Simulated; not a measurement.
Step by step: GdMg, atoms shaken at random, then relaxed with the cell

Level of theory: DFT, PBEsol, all-electron LAPW, scalar-relativistic.

Command: `dft run input.yaml --threads 1 --pin off --max-ram 3072MiB --backend cpu --events-out ev --progress --plain --runs-dir out` The run took about 140 s on 1 thread of a shared machine.

```yaml
crystal:
  lattice:
    - [3.824, 0.0, 0.0]
    - [0.0, 3.824, 0.0]
    - [0.0, 0.0, 3.824]
  atoms:
    - { symbol: Gd, position: [-0.00394801, 0.00169702, 0.01150791], spin: 7.0 }
    - { symbol: Mg, position: [0.49676167, 0.5002763, 0.48245892] }
magnetization:
  spin_polarized: true
kpoints:
  mp_grid: { grid: [6, 6, 6] }
scf:
  occupations: { method: fermi_dirac, width: 0.05 }
hamiltonian:
  xc: pbesol
  pseudopotentials: { kind: all_electron, lapw: { basis_error: 0.001 } }
output:
  forces: true
  stress: true
relax:
  f_tol: 0.01
  max_steps: 80
  cell: {}
```

Where the f shell is localised, expect the real compound to differ from this run without U.

No spin–orbit coupling, which matters for the heavy atoms here.

The run is spin-polarised from parallel moments and ends with 7.66 μB in the cell; other orders may lie lower.

The geometry is COD entry 1522527, unchecked; take it as a test cell. The listed cell was then made from it by scaling, straining or moving an atom.

Each frame lists the cell vectors (Å), then Cartesian positions (Å) and forces (eV/Å). Free energies count from the first step, -312028.8733 eV.

The walk took 5 evaluations in all; steps that aren't listed are left out.

Step 1: E = 0.0 meV, P = -1.16 GPa

```
cell 3.8240 0.0000 0.0000 0.0000 3.8240 0.0000 0.0000 0.0000 3.8240
Gd   -0.0151    0.0065    0.0440     0.009  -0.018  -0.358
Mg    1.8996    1.9131    1.8449    -0.009   0.018   0.358
```

Step 2: E = -23.7 meV, P = -0.15 GPa

```
cell 3.7867 0.0000 0.0000 0.0000 3.7867 0.0000 0.0000 0.0000 3.7867
Gd   -0.0130    0.0026   -0.0344    -0.004   0.008   0.161
Mg    1.8792    1.8982    1.9049     0.004  -0.008  -0.161
```

Step 3: E = -27.5 meV, P = -0.12 GPa

```
cell 3.7862 0.0000 -0.0001 0.0000 3.7862 0.0002 -0.0001 0.0002 3.7834
Gd   -0.0136    0.0037   -0.0114     0.000   0.000   0.000
Mg    1.8794    1.8969    1.8803     0.000   0.000   0.000
```

Problem. How does the relaxation end?

Solution. It converges, with a = 3.782 Å, b = 3.782 Å, c = 3.780 Å, α = 90.00°, β = 90.00°, γ = 90.00° for the cell as listed; within 0.05 Å it has space group Pm-3m; smaller departures are within what the tolerances leave open. The last solve (on a basis chosen afresh for the final cell, so its energy is not quite comparable) gives E = -27.5 meV, P = 0.00 GPa:
```
cell 3.7818 0.0000 0.0000 0.0000 3.7818 0.0000 0.0000 0.0000 3.7802
Gd   -0.0136    0.0037   -0.0114     0.000   0.000   0.000
Mg    1.8773    1.8946    1.8787     0.000   0.000   0.000
```
